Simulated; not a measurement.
Computed with DFT PBE+D3(BJ), scalar-relativistic, plane waves, PAW. Settings: cutoff 420 eV, Γ-centred meshes spaced at most about 0.3 Å⁻¹, and about 0.25 Å⁻¹ or finer for metals (2π included), Gaussian smearing. No spin polarisation.

Temperature and zero-point effects are left out.

Compare these two cells of TiAs, each relaxed at this level.

A.

```xyz
2
Lattice="1.8269 -2.4282 0.0000 1.8269 2.4282 0.0000 0.0000 0.0000 3.5422" Properties=species:S:1:pos:R:3 pbc="T T T"
Ti    0.0000    0.0000    0.0000
As    1.8269    0.0000    1.7711
```

B.

```xyz
8
Lattice="3.5909 0.0000 0.0000 -1.7954 3.1098 0.0000 0.0000 0.0000 11.9550" Properties=species:S:1:pos:R:3 pbc="T T T"
Ti    0.0000    2.0732    1.4029
Ti    1.7954    1.0366    7.3804
Ti    1.7954    1.0366   10.5521
Ti    0.0000    2.0732    4.5746
As    0.0000    0.0000    0.0000
As    0.0000    0.0000    5.9775
As    0.0000    2.0732    8.9663
As    1.7954    1.0366    2.9888
```

Question: Which form is favoured at zero pressure, and by what margin per atom?

Answer: B is lower, by 297 meV/atom. A has space group Cmmm (No. 65), 15.7 Å³/atom and no gap on its mesh; B has space group P6_3/mmc (No. 194), 16.7 Å³/atom and no gap. Counting As atoms around Ti (those within 1.25 times the shortest such distance or 1.15 times the sum of covalent radii; a plus sign parts nearer from farther groups), A has Ti 4+4 and B has Ti 6. The lower one is the more open, so pressure narrows the difference. In A, around Ti lie 4 As at 2.54 Å and 4 As at 3.01 Å; around As lie 4 Ti at 2.54 Å and 4 Ti at 3.01 Å. In B, Ti is surrounded by 6 As at 2.50–2.61 Å; As on a site of symmetry -3m is surrounded by 6 Ti at 2.50 Å; As on a site of symmetry -6m2 is surrounded by 6 Ti at 2.61 Å. Origin: A, invented; B, reached from a Materials Project cell.

Cells relaxed within their symmetry can be saddle points.
